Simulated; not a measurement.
# In2O3 with hydrogen replacing O: do the settings matter for the field gradients?

Cell: a supercell of In2O3 (corundum type, R-3c) built from a COD entry, with the ions relaxed around the defect (PBE).

Space group C2 (No. 5); a = 11.5636, b = 10.9740, c = 7.9710 Å, β = 94.13°.

```
site  Wyckoff  site symmetry       x       y       z
 In1       4c              1  0.3579  0.9986  0.3923
 In2       4c              1  0.8583  0.0021  0.3948
 In3       4c              1  0.6132  0.2586  0.8848
 In4       4c              1  0.6088  0.7488  0.8928
 In9       4c              1  0.6423  0.0011  0.1053
In10       4c              1  0.1403  0.9987  0.1116
In11       4c              1  0.3926  0.7513  0.6092
In12       4c              1  0.3914  0.2490  0.6071
   H       2a              2  0.5000  0.0775  0.0000
 O18       2a              2  0.5000  0.6019  0.0001
 O19       4c              1  0.2489  0.8521  0.5018
 O21       4c              1  0.6744  0.0732  0.3504
 O22       4c              1  0.1767  0.0747  0.3525
 O23       4c              1  0.4253  0.8252  0.8540
 O24       4c              1  0.4276  0.3164  0.8576
 O29       2b              2  0.5000  0.8978  0.5001
 O30       2b              2  0.5000  0.3962  0.5001
 O31       4c              1  0.7457  0.1484  0.9963
 O33       4c              1  0.3223  0.9252  0.1474
 O34       4c              1  0.8243  0.9336  0.1473
 O35       4c              1  0.5717  0.1733  0.6526
 O36       4c              1  0.5740  0.6774  0.6481
```

One atom of each set is listed; the run and its k-mesh use a cell of 40 atoms with edges of 7.97, 7.97, 7.97 Å.

Reference run. Level of theory: DFT, PBE, plane waves and PAW, scalar-relativistic, collinear spin, 420 eV cutoff, Γ-centred 3×3×3 k-points, Fermi–Dirac smearing 0.01 eV. Start moments as typed (μB): 1 on each H, none on the rest.

**Question.** The input is changed as follows: `scf.occupations.width`: 0.01 → not typed; `scf.occupations.method`: fermi_dirac → tetrahedron_uncorrected. What happens to V_zz (10²¹ V/m²) and η?

**Answer.** 

| site | V_zz reference | η reference | V_zz changed | η changed |
| --- | --- | --- | --- | --- |
| In1 | 4.67 | 0.36 | 4.71 | 0.34 |
| In3 | 10.75 | 0.06 | 10.72 | 0.06 |
| In9 | 6.62 | 0.62 | 6.58 | 0.65 |
| In11 | 4.14 | 0.10 | 4.18 | 0.09 |
| H | 0.52 | 0.51 | 0.52 | 0.50 |
| O21 | -4.77 | 0.55 | -4.74 | 0.56 |
| O22 | -4.38 | 0.58 | -4.35 | 0.58 |
| O24 | -4.30 | 0.26 | -4.30 | 0.25 |
| O29 | -4.23 | 0.65 | -4.22 | 0.67 |
| O33 | -3.57 | 0.62 | -3.57 | 0.62 |
| O34 | -4.30 | 0.42 | -4.29 | 0.42 |
| O35 | -4.65 | 0.70 | -4.62 | 0.70 |

The largest change of V_zz is on In11, from 4.14 to 4.18. In per cent, |V_zz| changes by -1 to +1 on In, -1 to 0 on O (all sites that start above 2). The table leaves out 10 of the 22 sites, with |V_zz| up to 6.56; their tensors move by 0.06 at most along any direction. The statements above cover all sites. New warnings: band table not solved further.

On the reference run: The defect repeats with the cell of 40 atoms, so it feels its images: sites between two images don't show the values beside a lone defect, and zeros or small values of η there can come from the images' arrangement. In and O carry a gradient in the pure host already, so the values there aren't the defect's effect alone. The centre was started off its lattice site, so that it could distort. The defect cell has no gap above 0.1 eV on its mesh, so the values can hang on the smearing and the k-mesh. Without spin–orbit coupling (the program notes it for In) the gradients can shift by some per cent, and by up to a factor of two, as the program warns. The cell keeps the host's lattice, where the PBE pressure is 10 GPa. The start moments die out, and the run ends without spin.

Timing: of two timed runs behind this (inputs of 40 atoms), the shorter took 4.3 min of wall time and the longer 20 min, on 4 threads of Arm Neoverse V1. Launch command: `dft run input.yaml --threads 4 --pin off --max-ram 10240MiB --backend cpu --events-out ev --progress --plain --runs-dir out`. The machines were shared, so the times are rough. The program was a development build.
